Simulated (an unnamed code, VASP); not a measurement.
# One calculation of MgH2O2, two programs

File INCAR:

```
SYSTEM = MgH2O2
PREC     = Accurate       ! precision mode
ENCUT    = 600            ! plane-wave cutoff, eV
EDIFF    = 1E-6           ! SCF threshold, eV
ISMEAR   = 0              ! smearing method
SIGMA    = 0.02           ! smearing width, eV
LREAL    = .FALSE.        ! projectors in reciprocal space
LASPH    = .TRUE.         ! aspherical terms in the spheres
NELM     = 60             ! most SCF steps
ALGO     = Fast           ! electronic algorithm
ISIF     = 3              ! what is computed and relaxed
LWAVE    = .FALSE.        ! write WAVECAR
LCHARG   = .FALSE.        ! write CHGCAR
GGA      = PE             ! functional
IVDW     = 12             ! dispersion correction
IBRION   = 2              ! ionic algorithm
NSW      = 100            ! ionic steps
EDIFFG   = -0.01          ! ionic threshold
```

File KPOINTS:

```
regular mesh
0
G
  9 9 6
  0 0 0
```

File POSCAR:

```
MgH2O2
1.0
    3.1424465200      0.0000000000      0.0000000000
   -1.5712232600      2.7214384100      0.0000000000
    0.0000000000      0.0000000000      4.6168165200
Mg H O
1 2 2
Direct
    0.0000000000      0.0000000000      0.0000000000
    0.6666666900      0.3333333400      0.5656979100
    0.3333333400      0.6666666900      0.4343020600
    0.6666666900      0.3333333400      0.7744063700
    0.3333333400      0.6666666900      0.2255936300
```

Input for the unnamed code:

```yaml
crystal:
  lattice:
    - [3.14244652, 0.0, 0.0]
    - [-1.57122326, 2.72143841, 0.0]
    - [0.0, 0.0, 4.61681652]
  atoms:
    - { symbol: Mg, position: [0.0, 0.0, 0.0] }
    - { symbol: H, position: [0.66666669, 0.33333334, 0.56569791] }
    - { symbol: H, position: [0.33333334, 0.66666669, 0.43430206] }
    - { symbol: O, position: [0.66666669, 0.33333334, 0.77440637] }
    - { symbol: O, position: [0.33333334, 0.66666669, 0.22559363] }
basis:
  ecutwfc: 420
kpoints:
  mp_grid: { grid: [9, 9, 6] }
hamiltonian:
  xc: pbe
  dispersion: d3bj
scf:
  occupations: { method: gaussian, width: 0.02 }
output:
  forces: true
  stress: true
  eigenvalues: true
relax:
  adjacent_minimum: "off"
  f_tol: 0.01
  max_steps: 80
  cell: { stress_tol: 0.05 }
```

Alike in both runs: task relaxation of cell and atoms; functional PBE; dispersion D3(BJ); k mesh 9 × 9 × 6; occupations gaussian, width 0.02 eV; no spin polarisation.

|  | VASP | unnamed code |
| --- | --- | --- |
| version | VASP 6.6.1 | unnamed code |
| potentials or method | VASP PAW PBE potentials, release 64 (Mg, H, O) | scalar-relativistic, plane waves, PAW |
| plane-wave cutoff (eV) | 600 | 420 |
| valence electrons in the cell | 16 | 24 |

```tsv
	VASP	unnamed code	unnamed code less VASP
gap on the k mesh at the Fermi level, each at its own relaxed structure (eV)	4.54	4.50	-0.039
relaxed volume (Å³/atom)	7.86	7.97	+0.106
relaxed cell length with the largest relative difference (Å)	4.583	4.611	+0.0275
```

The two sets of potentials don't hold the same shells in valence. The unnamed code warned: «structure_snapped_to_symmetry».

Caveats: an odd mesh through Γ misses points on the zone boundary, where band edges often lie.

How long it took:

- unnamed code: 18 s of wall time on 1 thread of an Arm Neoverse V1, started by `dft run input.yaml --threads 1 --pin off --max-ram 2048MiB --backend cpu --events-out ev --progress --plain --runs-dir out`.

Each run was timed once on a host shared with other jobs, which can slow it. The unnamed code's time covers its whole relaxation, of 7 steps. The unnamed code was a development build. These times show the scale of the cost.
